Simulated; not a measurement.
Calculated ¹³⁹La NMR of the central transition for LaC6N9

Cell: a computed structure from the Materials Project (it need not be an observed phase), atoms as given.

```
La C N
1.0
     3.98685   -5.84655    0.00000
     3.98685    5.84655    0.00000
     0.00000    0.00000   10.35240
La C N
2 12 18
Direct
  0.71541 0.28459 0.25000
  0.28459 0.71541 0.75000
  0.72553 0.55678 0.75000
  0.99685 0.28701 0.94912
  0.00315 0.71299 0.44912
  0.27447 0.44322 0.25000
  0.55678 0.72553 0.25000
  0.44322 0.27447 0.75000
  0.28701 0.99685 0.44912
  0.71299 0.00315 0.94912
  0.99685 0.28701 0.55088
  0.00315 0.71299 0.05088
  0.71299 0.00315 0.55088
  0.28701 0.99685 0.05088
  0.13973 0.41170 0.90395
  0.86027 0.58830 0.40395
  0.52908 0.47092 0.75000
  0.47092 0.52908 0.25000
  0.90119 0.64491 0.75000
  0.09881 0.35509 0.25000
  0.64491 0.90119 0.25000
  0.35509 0.09881 0.75000
  0.15913 0.84087 0.50853
  0.84087 0.15913 0.00853
  0.84087 0.15913 0.49147
  0.15913 0.84087 0.99147
  0.41170 0.13973 0.40395
  0.58830 0.86027 0.90395
  0.13973 0.41170 0.59605
  0.86027 0.58830 0.09605
  0.58830 0.86027 0.59605
  0.41170 0.13973 0.09605
```

Sites (sets of like atoms) are named by element and the number of their first atom in this list.

Computed with an electronic-structure code: DFT, r2SCAN, plane waves and PAW, scalar-relativistic, 500 eV cutoff, Γ-centred 4×4×3 k-points, Fermi–Dirac smearing 0.02 eV.

¹³⁹La has I = 7/2 and Q = 206.0 mb (Pyykkö 2018); at 9.4 T its Larmor frequency is ν₀ = 57.0 MHz (from the bare nuclear moment; shielding lowers the observed one by a per cent or two). Only the quadrupole interaction is simulated: positions count from each site's isotropic chemical shift, and shift anisotropy, dipolar and J coupling are left out.

Question: What does the ¹³⁹La spectrum (static powder) show for each site?

Answer: 

```json
{"site": "La", "first shell": "9 N at 2.57–2.90 Å", "C_Q (MHz)": "-54.6", "η": "0.30", "P_Q (MHz)": "55.4", "δ_QIS (ppm)": "-2410", "breadth (kHz)": "878"}
```

δ_QIS = −(ν_Q²/30ν₀²)[I(I+1) − 3/4](1 + η²/3) × 10⁶ ppm with ν_Q = 3|C_Q|/[2I(2I−1)]; it falls as 1/B₀² in ppm, and the breadth as 1/B₀ in kHz.

The largest force is 0.5 eV/Å, so the atoms aren't at the calculated equilibrium and relaxing them would move these values. Without spin–orbit coupling (the program notes it for La) the gradients can shift by some per cent, and by up to a factor of two, as the program warns.

Hardware: 1 thread of Arm Neoverse V1 (aarch64; 8 cores open to the job, memory cap 3.0 GiB, no GPU), a shared host with a load of 0.4 a core. Wall time 3.6 min, CPU time 3.6 min, peak memory 2.1 GiB.
